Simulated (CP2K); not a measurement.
Runs of CP2K 2026.2 on HgF2. Symmetry: Fm-3m, No. 225, cubic system. The conventional cell has a = 5.540 Å, b = 5.540 Å, c = 5.540 Å, α = 90.00°, β = 90.00°, γ = 90.00°. Around Hg (site symmetry m-3m) lie 8 F at 2.40 Å. F (site symmetry -43m) has 4 Hg at 2.40 Å as nearest neighbours. 

```tsv
level	potentials or basis	smearing	NGRIDS	points a segment of the path (NPOINTS)	bands added on the path	CUTOFF of the grids	gap on the mesh (eV)	pressure (GPa)
PBEsol	POTENTIAL_UZH Hg GTH-PBE-q12, F GTH-PBE-q7; TZVP-MOLOPT-PBE-GTH basis	fermi-dirac 0.01 eV	5	8	2	750 Ry	(b)	1.8
LDA	GTH_POTENTIALS Hg GTH-PADE-q12, F GTH-PADE-q7; TZVP-MOLOPT-PBE-GTH basis	fermi-dirac 0.05 eV	5	8	4	750 Ry	(a)	-4.0
TB-mBJ	POTENTIAL_UZH Hg GTH-PBE-q12, F GTH-PBE-q7; TZVP-MOLOPT-PBE-GTH basis	fermi-dirac 0.01 eV	4	6	4	1100 Ry	none	-
r2SCAN	POTENTIAL_UZH Hg GTH-SCAN-q12, F GTH-SCAN-q7; TZVP-MOLOPT-SCAN-GTH basis	fermi-dirac 0.01 eV	5	8	6	1100 Ry	1.17	1.5
```

Alike in all rows: task band structure; no spin polarisation; cell as given; k mesh 8 × 8 × 8.

**Question.** Estimate the missing entries.

**Answer.** (a) 0.63; (b) 0.68.

Caveats: spin-orbit coupling is left out, which moves the levels of the heavy elements; the basis of atomic orbitals isn't converged, which shifts pressures, moduli and gaps; the potentials were made for another functional, which shifts forces and pressure (some runs); this is a model potential without an energy functional, so only levels have meaning (some runs).

A k mesh can miss the band edges, and the runs leave out spin-orbit coupling on Hg.

A gap of «none» marks a metal or a gap under the smearing width.

Runs at the PBE level aren't shown here.

Wall times with 3 atoms in the input: PBEsol band structure, 72 s; LDA band structure, 75 s; r2SCAN band structure, 2.9 min; TB-mBJ band structure, 4.3 min. They ran on one thread of Arm Neoverse N1. Launch command: `OMP_NUM_THREADS=1 cp2k.psmp -i hgf2_bands.inp -o hgf2_bands.out`. Each time covers all that its run computed. The hosts were shared with other jobs.
